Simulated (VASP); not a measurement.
Crystal: SrNbO3.

```
Nb Sr O
1.0
     4.06969    0.00000    0.00000
     0.00000    4.06969    0.00000
     0.00000    0.00000    4.06969
Nb Sr O
1 1 3
Direct
  0.00000 0.00000 0.00000
  0.50000 0.50000 0.50000
  0.50000 0.00000 0.00000
  0.00000 0.00000 0.50000
  0.00000 0.50000 0.00000
```

The cell comes from a database or a generator and needn't be the stable form of this composition.

- Program: VASP 6.6.1
- Task: single point
- Functional: PBE
- Potentials or basis: VASP PAW PBE potentials, release 64 (Nb_sv, Sr_sv, O)
- Cutoff: 520 eV
- k mesh: 7 × 7 × 7
- Occupations: fermi-dirac, width 0.05 eV
- Spin: no spin polarisation

On this cell: pressure -1.2 GPa; largest force zero by symmetry; band gap on the k mesh none (metal or under the smearing width).

The same run follows on a disturbed copy (atoms moved at random, drawn with an rms of 0.05 Å):

```
Nb Sr O
1.0
     4.06969    0.00000    0.00000
     0.00000    4.06969    0.00000
     0.00000    0.00000    4.06969
Nb Sr O
1 1 3
Direct
  0.00085 0.99065 0.00649
  0.50079 0.51509 0.49518
  0.50953 0.98496 0.00450
  0.99426 0.99784 0.50332
  0.98366 0.50068 0.98868
```

Problem. What changes?

Solution. The energy (extrapolated to zero smearing) moves by +15.9 meV/atom; pressure -0.7 GPa; largest force 0.928 eV/Å; band gap on the k mesh none (metal or under the smearing width).

Forces on the atoms (eV/Å):
```
Nb   0.003  0.664 -0.535
Sr   0.074 -0.161  0.126
O   -0.905  0.190  0.075
O    0.308 -0.077 -0.059
O    0.521 -0.615  0.393
```

Stress tensor (GPa, compression positive):
```
-0.69 -0.07 -0.01
-0.07 -0.55 -0.06
-0.01 -0.06 -0.87
```

Caveats: an odd number of electrons without spin polarisation forces a metal; a magnetic or distorted state may lie lower.

Timing: of two timed runs behind this (PBE single point; inputs of 5 atoms), the shorter took 20 s of wall time and the longer 2.3 min, on one MPI rank of Intel Xeon 6975P-C (Granite Rapids). Launch command: `mpirun -np 1 vasp_std > vasp.out`. The hosts were shared with other jobs, which can slow a run.
